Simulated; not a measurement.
# Ga2Pt: equation of state

Aim: scale the cell of Ga2Pt up and down at fixed shape and fractional positions, and get the equilibrium volume and bulk modulus with LAPW, PAW and all-electron datasets made for the crystal.

Program: an electronic-structure code. Level of theory: DFT PBEsol, scalar-relativistic. These are calculated values, not measurements.

### 1 The starting structure

It takes space group Fm-3m (No. 225, cubic). The conventional cell has a = 5.911 Å, b = 5.911 Å, c = 5.911 Å, α = 90.00°, β = 90.00°, γ = 90.00°. Ga (site symmetry -43m) is surrounded by 4 Pt at 2.56 Å. Around Pt (site symmetry m-3m) lie 8 Ga at 2.56 Å.

Structure file:

```xyz
3
Lattice="0.0000 2.9555 2.9555 2.9555 0.0000 2.9555 2.9555 2.9555 0.0000" Properties=species:S:1:pos:R:3 pbc="T T T"
Ga    1.4777    1.4777    1.4777
Ga    4.4332    4.4332    4.4332
Pt    0.0000    0.0000    0.0000
```

Atoms are numbered in the order of the input: Ga1, Ga2, Pt3.

### 2 Volume × 0.96, LAPW

The input, input.yaml:

```yaml
crystal:
  lattice:
    - [0.0, 2.9155559143, 2.9155559143]
    - [2.9155559143, 0.0, 2.9155559143]
    - [2.9155559143, 2.9155559143, 0.0]
  atoms:
    - { symbol: Ga, position: [0.25, 0.25, 0.25] }
    - { symbol: Ga, position: [0.75, 0.75, 0.75] }
    - { symbol: Pt, position: [0.0, 0.0, 0.0] }
kpoints:
  mp_grid: { grid: [12, 12, 12] }
  band_path:
    path:
      - [0.0, 0.0, 0.0]
      - [0.5, 0.0, 0.5]
      - [0.625, 0.25, 0.625]
      - [0.375, 0.375, 0.75]
      - [0.0, 0.0, 0.0]
      - [0.5, 0.5, 0.5]
      - [0.5, 0.25, 0.75]
      - [0.5, 0.0, 0.5]
    npoints: 5
scf:
  occupations: { method: fermi_dirac, width: 0.05 }
hamiltonian:
  xc: pbesol
  pseudopotentials: { kind: all_electron, lapw: { basis_error: 0.001 } }
output:
  forces: true
  stress: true
  eigenvalues: true
```

The run is started by

```bash
> dft run input.yaml --threads 1 --pin off --max-ram 4096MiB --backend cpu --events-out ev --progress --plain --runs-dir out
```

Output, cut to the lines that bear on the results:

```text
LAPW: plane waves up to 9.137 Å⁻¹, error target 1.0e-3 eV per atom; small_component_spin mean_spin; Ga in spheres of 1.231 Å, 21 of its electrons in bands, Dirac shells []; Pt in spheres of 1.294 Å, 42 of its electrons in bands, Dirac shells []
[...]
Pseudopotentials: kind: all_electron
Pseudopotential: Ga, LAPW, valence charge 21, Koelling and Harmon's equation, gaussian nucleus
Pseudopotential: Pt, LAPW, valence charge 42, Koelling and Harmon's equation, gaussian nucleus
Functional definition: PBEsol
[...]
Crystal: 3 atoms, lattice volume = 49.567 Å³
Basis set: ecut = 318.0881787564285 eV, 609 PW (Γ), exchange–correlation at level 2
Bands: 51, of which v1, the nominal top of the filled ones, is band 42 counted from 1 (41 counted from 0)
Symmetry: 48 space group operations
Space group: Fm-3m (ITA 225), of the structure as read, at distance tolerance 3.7e-5 Å
k-points: 72 of 1728
[...]
SCF iter   1: F=—  HF=-606540.395450 eV  |F-HF|=—  |Δ(HF+E_count)|=         —  Δρ=3.01e-2  dr2=2.74e-1  ethr=3.25e-4  ⟨swp⟩=2.7  Hψ=23034  notcnv=0
[...]
the basis was enlarged: its passes take 99.7 KiB over the memory plan, 1 of 1 planned eigensolver slots
[...]
SCF iter  11: F=-606539.930401 eV  HF=-606539.930401 eV  |F-HF|=2.75e-8  |Δ(HF+E_count)|=   5.38e-8  Δρ=7.73e-6  dr2=4.26e-8  ethr=3.69e-10  ⟨swp⟩=2.0  Hψ=10447  notcnv=0
[...]
NSCF: frozen V_eff on 36 k-points
SCF converged after 11 iterations
Free energy (F): -606539.930401 eV
[...]
E sigma→0 (E₀):  -606539.926385 eV
Entropy (-TS):   -0.008032 eV (-2.677 meV/atom)
Fermi energy:    17.717710 eV
[...]
--- Forces (eV/Å), atoms counted from 1 ---
  atom   1  Ga    -0.00000000     0.00000000    -0.00000000
  atom   2  Ga    -0.00000000     0.00000000     0.00000000
  atom   3  Pt    -0.00000000     0.00000000     0.00000000
[...]
--- Stress (GPa, compression-positive) ---
        6.779525      -0.000000      -0.000000
       -0.000000       6.779525       0.000000
       -0.000000       0.000000       6.779525
  P = ⅓ Tr σ = 6.7795 GPa (67.795 kbar)
--- Band table (eV; the first three rows and the last of 72) ---
[...]
```

Run time: 1.8 min. Hardware: 1 thread of Intel Xeon Platinum 8488C (Sapphire Rapids), shared host; peak memory 0.72 GiB.

In short: pressure 6.78 GPa; no gap.

### 3 Volume × 0.96, PAW

The input, input.yaml:

```yaml
crystal:
  lattice:
    - [0.0, 2.9155559143, 2.9155559143]
    - [2.9155559143, 0.0, 2.9155559143]
    - [2.9155559143, 2.9155559143, 0.0]
  atoms:
    - { symbol: Ga, position: [0.25, 0.25, 0.25] }
    - { symbol: Ga, position: [0.75, 0.75, 0.75] }
    - { symbol: Pt, position: [0.0, 0.0, 0.0] }
kpoints:
  mp_grid: { grid: [12, 12, 12] }
scf:
  occupations: { method: fermi_dirac, width: 0.05 }
hamiltonian:
  xc: pbesol
  pseudopotentials: { kind: paw }
output:
  forces: true
  stress: true
  eigenvalues: true
  efg: { contact_densities: true }
  write_density: true
  write_potential: true
  elf: true
  volumetric_format: npy
```

The run is started by

```bash
> dft run input.yaml --threads 1 --pin off --max-ram 4096MiB --backend cpu --events-out ev --progress --plain --runs-dir out
```

Output, cut to the lines that bear on the results:

```text
Pt: output.efg is read without spin–orbit coupling, which moves field gradients at and beside such atoms by some per cent and up to a factor of two; PAW files take it under magnetization.noncollinear and magnetization.spin_orbit
[...]
Pseudopotentials: kind: paw
Pseudopotential: Ga, paw, valence charge 13, recommended cutoff 420 eV (normal)
Pseudopotential: Pt, paw, valence charge 18, recommended cutoff 420 eV (normal)
[... 1 set-up line as earlier in the session ...]
[...]
Crystal: 3 atoms, lattice volume = 49.567 Å³
Basis set: ecut = 420 eV, 941 PW (Γ), exchange–correlation on 60×60×60 points (8 copies of the dense FFT grid, shifted against one another)
Bands: 27, of which v1, the nominal top of the filled ones, is band 22 counted from 1 (21 counted from 0)
[... 2 set-up lines as earlier in the session ...]
k-points: 72 of 1728
[...]
  atom   2  Ga     0.00000000    -0.00000000    -0.00000000
  atom   3  Pt    -0.00000000    -0.00000000    -0.00000000
[...]
--- Stress (GPa, compression-positive) ---
        6.725285      -0.000000      -0.000000
        0.000000       6.725285      -0.000000
       -0.000000       0.000000       6.725285
  P = ⅓ Tr σ = 6.7253 GPa (67.253 kbar)
--- PAW observables at the nuclei: V_zz in 10²¹ V/m², potentials from the cell's mean, atoms counted from 1 ---
  atom   1  Ga V_zz =    -0.000000   η = 0.0000   by run symmetry: forbidden
            electrostatic potential = -4139.007006 V   contact ρ = 187047.011483 e/Å³
  atom   2  Ga V_zz =    -0.000000   η = 0.0000   by run symmetry: forbidden
            electrostatic potential = -4139.007006 V   contact ρ = 187047.011483 e/Å³
  atom   3  Pt V_zz =    +0.000000   η = 0.0000   by run symmetry: forbidden
            electrostatic potential = -16117.870120 V   contact ρ = 12069545.097692 e/Å³
--- Band table (eV; the first three rows and the last of 72) ---
[... band rows left out ...]
[...]
```

It took 11 s on 1 thread of Intel Xeon Platinum 8488C (Sapphire Rapids), shared host; peak memory 0.52 GiB.

This run gives: pressure 6.73 GPa; no gap.

### 4 Volume × 0.96, crystal datasets

Changes to input.yaml since step 3:

```diff
@@ -15,3 +15,3 @@
   xc: pbesol
-  pseudopotentials: { kind: paw }
+  pseudopotentials: { kind: all_electron, datasets: crystal }
 output:
@@ -21,5 +21 @@
   efg: { contact_densities: true }
-  write_density: true
-  write_potential: true
-  elf: true
-  volumetric_format: npy
```

The run is started by

```bash
> dft run input.yaml --threads 1 --pin off --max-ram 4096MiB --backend cpu --events-out ev --progress --plain --runs-dir out
```

Output, cut to the lines that bear on the results:

```text
[...]
Pt: output.efg is read without spin–orbit coupling, which moves field gradients at and beside such atoms by some per cent and up to a factor of two; PAW files take it under magnetization.noncollinear and magnetization.spin_orbit
[...]
[... 1 set-up line as earlier in the session ...]
Pseudopotential: Ga, paw, valence charge 21, recommended cutoff 320 eV (normal), Koelling and Harmon's equation, gaussian nucleus
Pseudopotential: Pt, paw, valence charge 18, recommended cutoff 320 eV (normal), Koelling and Harmon's equation, gaussian nucleus
[... 1 set-up line as earlier in the session ...]
[...]
Crystal: 3 atoms, lattice volume = 49.567 Å³
Basis set: ecut = 320 eV, 645 PW (Γ), exchange–correlation on 50×50×50 points (8 copies of the dense FFT grid, shifted against one another)
Bands: 36, of which v1, the nominal top of the filled ones, is band 30 counted from 1 (29 counted from 0)
[...]
  atom   1  Ga     0.00000000    -0.00000000     0.00000000
  atom   2  Ga     0.00000000    -0.00000000     0.00000000
  atom   3  Pt    -0.00000000     0.00000000    -0.00000000
[...]
--- Stress (GPa, compression-positive) ---
        6.778100      -0.000000       0.000000
       -0.000000       6.778100       0.000000
       -0.000000       0.000000       6.778100
  P = ⅓ Tr σ = 6.7781 GPa (67.781 kbar)
--- PAW observables at the nuclei: V_zz in 10²¹ V/m², potentials from the cell's mean, atoms counted from 1 ---
  atom   1  Ga V_zz =    -0.000000   η = 0.0000   by run symmetry: forbidden
            electrostatic potential = -4137.338638 V   contact ρ = 187115.008286 e/Å³
  atom   2  Ga V_zz =    -0.000000   η = 0.0000   by run symmetry: forbidden
            electrostatic potential = -4137.338638 V   contact ρ = 187115.008286 e/Å³
  atom   3  Pt V_zz =    -0.000000   η = 0.0000   by run symmetry: forbidden
            electrostatic potential = -16114.932705 V   contact ρ = 12062410.782754 e/Å³
--- Band table (eV; the first three rows and the last of 72) ---
[...]
```

Wall time 56 s (1 thread of Intel Xeon Platinum 8488C (Sapphire Rapids), shared host); peak memory 1 GiB.

Read from it: pressure 6.78 GPa; no gap.

### 5 Volume × 0.99, LAPW

The input, input.yaml:

```yaml
crystal:
  lattice:
    - [0.0, 2.9456153108, 2.9456153108]
    - [2.9456153108, 0.0, 2.9456153108]
    - [2.9456153108, 2.9456153108, 0.0]
  atoms:
    - { symbol: Ga, position: [0.25, 0.25, 0.25] }
    - { symbol: Ga, position: [0.75, 0.75, 0.75] }
    - { symbol: Pt, position: [0.0, 0.0, 0.0] }
kpoints:
  mp_grid: { grid: [12, 12, 12] }
  band_path:
    path:
      - [0.0, 0.0, 0.0]
      - [0.5, 0.0, 0.5]
      - [0.625, 0.25, 0.625]
      - [0.375, 0.375, 0.75]
      - [0.0, 0.0, 0.0]
      - [0.5, 0.5, 0.5]
      - [0.5, 0.25, 0.75]
      - [0.5, 0.0, 0.5]
    npoints: 5
scf:
  occupations: { method: fermi_dirac, width: 0.05 }
hamiltonian:
  xc: pbesol
  pseudopotentials: { kind: all_electron, lapw: { basis_error: 0.001 } }
output:
  forces: true
  stress: true
  eigenvalues: true
```

The run is started by

```bash
> dft run input.yaml --threads 1 --pin off --max-ram 4096MiB --backend cpu --events-out ev --progress --plain --runs-dir out
```

Output, cut to the lines that bear on the results:

```text
LAPW: plane waves up to 9.025 Å⁻¹, error target 1.0e-3 eV per atom; small_component_spin mean_spin; Ga in spheres of 1.243 Å, 21 of its electrons in bands, Dirac shells []; Pt in spheres of 1.308 Å, 42 of its electrons in bands, Dirac shells []
[...]
[... 4 set-up lines as earlier in the session ...]
[...]
Crystal: 3 atoms, lattice volume = 51.116 Å³
Basis set: ecut = 310.31007561845473 eV, 609 PW (Γ), exchange–correlation at level 2
Bands: 51, of which v1, the nominal top of the filled ones, is band 42 counted from 1 (41 counted from 0)
[... 2 set-up lines as earlier in the session ...]
k-points: 72 of 1728
[...]
the basis was enlarged: its passes take 99.7 KiB over the memory plan, 1 of 1 planned eigensolver slots
[...]
SCF iter  11: F=-606539.972226 eV  HF=-606539.972226 eV  |F-HF|=2.99e-8  |Δ(HF+E_count)|=   7.35e-8  Δρ=8.86e-6  dr2=5.79e-8  ethr=5.61e-10  ⟨swp⟩=2.0  Hψ=10450  notcnv=0
[...]
NSCF: frozen V_eff on 36 k-points
SCF converged after 11 iterations
Free energy (F): -606539.972226 eV
[...]
E sigma→0 (E₀):  -606539.968030 eV
Entropy (-TS):   -0.008391 eV (-2.797 meV/atom)
Fermi energy:    17.028481 eV
[...]
--- Forces (eV/Å), atoms counted from 1 ---
  atom   1  Ga     0.00000000     0.00000000    -0.00000000
  atom   2  Ga     0.00000000     0.00000000    -0.00000000
  atom   3  Pt    -0.00000000    -0.00000000    -0.00000000
[...]
--- Stress (GPa, compression-positive) ---
        2.024505       0.000000       0.000000
        0.000000       2.024505       0.000000
        0.000000       0.000000       2.024505
  P = ⅓ Tr σ = 2.0245 GPa (20.245 kbar)
--- Band table (eV; the first three rows and the last of 72) ---
[...]
```

Wall time 95 s (1 thread of Intel Xeon Platinum 8488C (Sapphire Rapids), shared host); peak memory 0.73 GiB.

This run gives: pressure 2.02 GPa; no gap.

### 6 Volume × 0.99, PAW

The input, input.yaml:

```yaml
crystal:
  lattice:
    - [0.0, 2.9456153108, 2.9456153108]
    - [2.9456153108, 0.0, 2.9456153108]
    - [2.9456153108, 2.9456153108, 0.0]
  atoms:
    - { symbol: Ga, position: [0.25, 0.25, 0.25] }
    - { symbol: Ga, position: [0.75, 0.75, 0.75] }
    - { symbol: Pt, position: [0.0, 0.0, 0.0] }
kpoints:
  mp_grid: { grid: [12, 12, 12] }
scf:
  occupations: { method: fermi_dirac, width: 0.05 }
hamiltonian:
  xc: pbesol
  pseudopotentials: { kind: paw }
output:
  forces: true
  stress: true
  eigenvalues: true
  efg: { contact_densities: true }
```

The run is started by

```bash
> dft run input.yaml --threads 1 --pin off --max-ram 4096MiB --backend cpu --events-out ev --progress --plain --runs-dir out
```

Output, cut to the lines that bear on the results:

```text
Pt: output.efg is read without spin–orbit coupling, which moves field gradients at and beside such atoms by some per cent and up to a factor of two; PAW files take it under magnetization.noncollinear and magnetization.spin_orbit
[...]
[... 4 set-up lines as earlier in the session ...]
[...]
Crystal: 3 atoms, lattice volume = 51.116 Å³
Basis set: ecut = 420 eV, 965 PW (Γ), exchange–correlation on 60×60×60 points (8 copies of the dense FFT grid, shifted against one another)
Bands: 27, of which v1, the nominal top of the filled ones, is band 22 counted from 1 (21 counted from 0)
[... 2 set-up lines as earlier in the session ...]
k-points: 72 of 1728
[...]
  atom   2  Ga     0.00000000    -0.00000000     0.00000000
  atom   3  Pt    -0.00000000     0.00000000    -0.00000000
[...]
--- Stress (GPa, compression-positive) ---
        1.976684       0.000000      -0.000000
        0.000000       1.976684       0.000000
        0.000000      -0.000000       1.976684
  P = ⅓ Tr σ = 1.9767 GPa (19.767 kbar)
--- PAW observables at the nuclei: V_zz in 10²¹ V/m², potentials from the cell's mean, atoms counted from 1 ---
  atom   1  Ga V_zz =    -0.000000   η = 0.0000   by run symmetry: forbidden
            electrostatic potential = -4138.327374 V   contact ρ = 187047.622802 e/Å³
  atom   2  Ga V_zz =    -0.000000   η = 0.0000   by run symmetry: forbidden
            electrostatic potential = -4138.327374 V   contact ρ = 187047.622802 e/Å³
  atom   3  Pt V_zz =    +0.000000   η = 0.0000   by run symmetry: forbidden
            electrostatic potential = -16117.226212 V   contact ρ = 12069531.366921 e/Å³
--- Band table (eV; the first three rows and the last of 72) ---
[... band rows left out ...]
[...]
```

Wall time 8.9 s (1 thread of Intel Xeon Platinum 8488C (Sapphire Rapids), shared host); peak memory 0.5 GiB.

In short: pressure 1.98 GPa; no gap.

### 7 Volume × 0.99, crystal datasets

Changes to input.yaml since step 6:

```diff
@@ -15,3 +15,3 @@
   xc: pbesol
-  pseudopotentials: { kind: paw }
+  pseudopotentials: { kind: all_electron, datasets: crystal }
 output:
```

The run is started by

```bash
> dft run input.yaml --threads 1 --pin off --max-ram 4096MiB --backend cpu --events-out ev --progress --plain --runs-dir out
```

Output, cut to the lines that bear on the results:

```text
[...]
Pt: output.efg is read without spin–orbit coupling, which moves field gradients at and beside such atoms by some per cent and up to a factor of two; PAW files take it under magnetization.noncollinear and magnetization.spin_orbit
[...]
[... 4 set-up lines as earlier in the session ...]
[...]
Crystal: 3 atoms, lattice volume = 51.116 Å³
Basis set: ecut = 320 eV, 645 PW (Γ), exchange–correlation on 50×50×50 points (8 copies of the dense FFT grid, shifted against one another)
Bands: 36, of which v1, the nominal top of the filled ones, is band 30 counted from 1 (29 counted from 0)
[...]
  atom   1  Ga     0.00000000     0.00000000     0.00000000
  atom   2  Ga    -0.00000000     0.00000000     0.00000000
  atom   3  Pt    -0.00000000     0.00000000    -0.00000000
[...]
--- Stress (GPa, compression-positive) ---
        2.022622      -0.000000       0.000000
       -0.000000       2.022622      -0.000000
        0.000000      -0.000000       2.022622
  P = ⅓ Tr σ = 2.0226 GPa (20.226 kbar)
--- PAW observables at the nuclei: V_zz in 10²¹ V/m², potentials from the cell's mean, atoms counted from 1 ---
  atom   1  Ga V_zz =    +0.000000   η = 0.0000   by run symmetry: forbidden
            electrostatic potential = -4136.664715 V   contact ρ = 187115.619425 e/Å³
  atom   2  Ga V_zz =    +0.000000   η = 0.0000   by run symmetry: forbidden
            electrostatic potential = -4136.664715 V   contact ρ = 187115.619425 e/Å³
  atom   3  Pt V_zz =    +0.000000   η = 0.0000   by run symmetry: forbidden
            electrostatic potential = -16114.308639 V   contact ρ = 12062397.170167 e/Å³
--- Band table (eV; the first three rows and the last of 72) ---
[...]
```

It took 62 s on 1 thread of Intel Xeon Platinum 8488C (Sapphire Rapids), shared host; peak memory 0.94 GiB.

Result: pressure 2.02 GPa; no gap.

### 8 Volume × 1.02, LAPW

The input, input.yaml:

```yaml
crystal:
  lattice:
    - [0.0, 2.9750734181, 2.9750734181]
    - [2.9750734181, 0.0, 2.9750734181]
    - [2.9750734181, 2.9750734181, 0.0]
  atoms:
    - { symbol: Ga, position: [0.25, 0.25, 0.25] }
    - { symbol: Ga, position: [0.75, 0.75, 0.75] }
    - { symbol: Pt, position: [0.0, 0.0, 0.0] }
kpoints:
  mp_grid: { grid: [12, 12, 12] }
  band_path:
    path:
      - [0.0, 0.0, 0.0]
      - [0.5, 0.0, 0.5]
      - [0.625, 0.25, 0.625]
      - [0.375, 0.375, 0.75]
      - [0.0, 0.0, 0.0]
      - [0.5, 0.5, 0.5]
      - [0.5, 0.25, 0.75]
      - [0.5, 0.0, 0.5]
    npoints: 5
scf:
  occupations: { method: fermi_dirac, width: 0.05 }
hamiltonian:
  xc: pbesol
  pseudopotentials: { kind: all_electron, lapw: { basis_error: 0.001 } }
output:
  forces: true
  stress: true
  eigenvalues: true
```

The run is started by

```bash
> dft run input.yaml --threads 1 --pin off --max-ram 4096MiB --backend cpu --events-out ev --progress --plain --runs-dir out
```

Output, cut to the lines that bear on the results:

```text
LAPW: plane waves up to 8.917 Å⁻¹, error target 1.0e-3 eV per atom; small_component_spin mean_spin; Ga in spheres of 1.255 Å, 21 of its electrons in bands, Dirac shells []; Pt in spheres of 1.321 Å, 42 of its electrons in bands, Dirac shells []
[...]
[... 4 set-up lines as earlier in the session ...]
[...]
Crystal: 3 atoms, lattice volume = 52.665 Å³
Basis set: ecut = 302.94426346369244 eV, 609 PW (Γ), exchange–correlation at level 2
Bands: 51, of which v1, the nominal top of the filled ones, is band 42 counted from 1 (41 counted from 0)
[... 2 set-up lines as earlier in the session ...]
k-points: 72 of 1728
[...]
the basis was enlarged: its passes take 100.4 KiB over the memory plan, 1 of 1 planned eigensolver slots
[...]
SCF iter  11: F=-606539.972106 eV  HF=-606539.972106 eV  |F-HF|=5.13e-8  |Δ(HF+E_count)|=   8.02e-8  Δρ=1.08e-5  dr2=9.07e-8  ethr=8.21e-10  ⟨swp⟩=2.4  Hψ=10485  notcnv=0
[...]
NSCF: frozen V_eff on 36 k-points
SCF converged after 11 iterations
Free energy (F): -606539.972106 eV
[...]
E sigma→0 (E₀):  -606539.967693 eV
Entropy (-TS):   -0.008825 eV (-2.942 meV/atom)
Fermi energy:    16.374848 eV
[...]
--- Forces (eV/Å), atoms counted from 1 ---
  atom   1  Ga     0.00000000    -0.00000000    -0.00000000
  atom   2  Ga     0.00000000     0.00000000     0.00000000
  atom   3  Pt    -0.00000000     0.00000000     0.00000000
[...]
--- Stress (GPa, compression-positive) ---
       -1.917086       0.000000      -0.000000
        0.000000      -1.917086       0.000000
       -0.000000       0.000000      -1.917086
  P = ⅓ Tr σ = -1.9171 GPa (-19.171 kbar)
--- Band table (eV; the first three rows and the last of 72) ---
[...]
```

Wall time 1.7 min (1 thread of Intel Xeon Platinum 8488C (Sapphire Rapids), shared host); peak memory 0.72 GiB.

Result: pressure -1.92 GPa; no gap.

(Continued in part 2 of 2.)
